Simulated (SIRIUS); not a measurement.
Wanted: the native input for a SIRIUS 7.10.0 run.

```
Task                                        : single point
Functional                                  : PBEsol
Potentials or basis                         : PseudoDojo 0.4.1 PBEsol standard (scalar relativistic)
Cutoff                                      : 1152 eV
Density cutoff                              : 4606 eV
k mesh                                      : 7 × 7 × 4
Occupations                                 : fermi-dirac, width 0.05 eV
Spin                                        : no spin polarisation
Libxc names                                 : ["XC_GGA_X_PBE_SOL", "XC_GGA_C_PBE_SOL"]
Energy tol                                  : 1e-08 Ha
Density tol                                 : 1e-06
Mixer                                       : anderson
Mixing beta                                 : 0.7
Max scf                                     : 100
Radial cutoff for the potentials' integrals : 6.5 bohr
```

Crystal: MgTe.

```
CELL_PARAMETERS angstrom
4.52000 0.00000 0.00000
-2.26000 3.91443 0.00000
0.00000 0.00000 7.33000
ATOMIC_POSITIONS crystal
Te 0.66667 0.33333 0.88500
Te 0.33333 0.66667 0.38500
Mg 0.66667 0.33333 0.50000
Mg 0.33333 0.66667 0.00000
```

These files were run (other wordings do the same):

sirius.json

```json
{
  "control": {
    "processing_unit": "cpu",
    "verbosity": 2,
    "num_bands_to_print": 37,
    "print_forces": true,
    "print_stress": true
  },
  "parameters": {
    "electronic_structure_method": "pseudopotential",
    "xc_functionals": ["XC_GGA_X_PBE_SOL", "XC_GGA_C_PBE_SOL"],
    "gk_cutoff": 9.2,
    "pw_cutoff": 18.4,
    "ngridk": [7, 7, 4],
    "shiftk": [0, 0, 0],
    "smearing": "fermi_dirac",
    "smearing_width": 0.0018374661,
    "num_bands": 37,
    "num_mag_dims": 0,
    "num_dft_iter": 100,
    "energy_tol": 1e-08,
    "density_tol": 1e-06
  },
  "iterative_solver": {
    "type": "davidson",
    "min_tolerance": 1e-09,
    "tolerance_scale": [0.1, 0.25]
  },
  "mixer": {
    "type": "anderson",
    "beta": 0.7,
    "max_history": 8
  },
  "settings": {
    "tol_ne": 1e-10,
    "pseudo_grid_cutoff": 6.5
  },
  "unit_cell": {
    "lattice_vectors": [
      [8.541562083308, 0.0, 0.0],
      [-4.270781041654, 7.397209752136, 0.0],
      [0.0, 0.0, 13.851692493507]
    ],
    "atom_coordinate_units": "lattice",
    "atom_types": ["Te", "Mg"],
    "atom_files": {
      "Mg": "Mg.json",
      "Te": "Te.json"
    },
    "atoms": {
      "Te": [
        [0.6666666667, 0.3333333333, 0.885],
        [0.3333333333, 0.6666666667, 0.385]
      ],
      "Mg": [
        [0.6666666667, 0.3333333333, 0.5],
        [0.3333333333, 0.6666666667, 0.0]
      ]
    }
  }
}
```

Potentials or basis: PseudoDojo 0.4.1 PBEsol standard (scalar relativistic).

Command:

```sh
$ upf_to_json Mg.upf
$ upf_to_json Te.upf
$ OMP_NUM_THREADS=1 sirius.scf --input=sirius.json --output=out.json --task=0
```

Results of the run:

The pressure is 1.2 GPa, the largest force is 0.227 eV/Å and the band gap on the k mesh is 2.42 eV.

Caveat: spin-orbit coupling is left out, which moves the levels of the heavy elements; an odd mesh through Γ misses points on the zone boundary, where band edges often lie.

Wall time 4 min on 1 thread of Arm Neoverse V2, with other jobs on the host, peak memory 0.9 GiB.
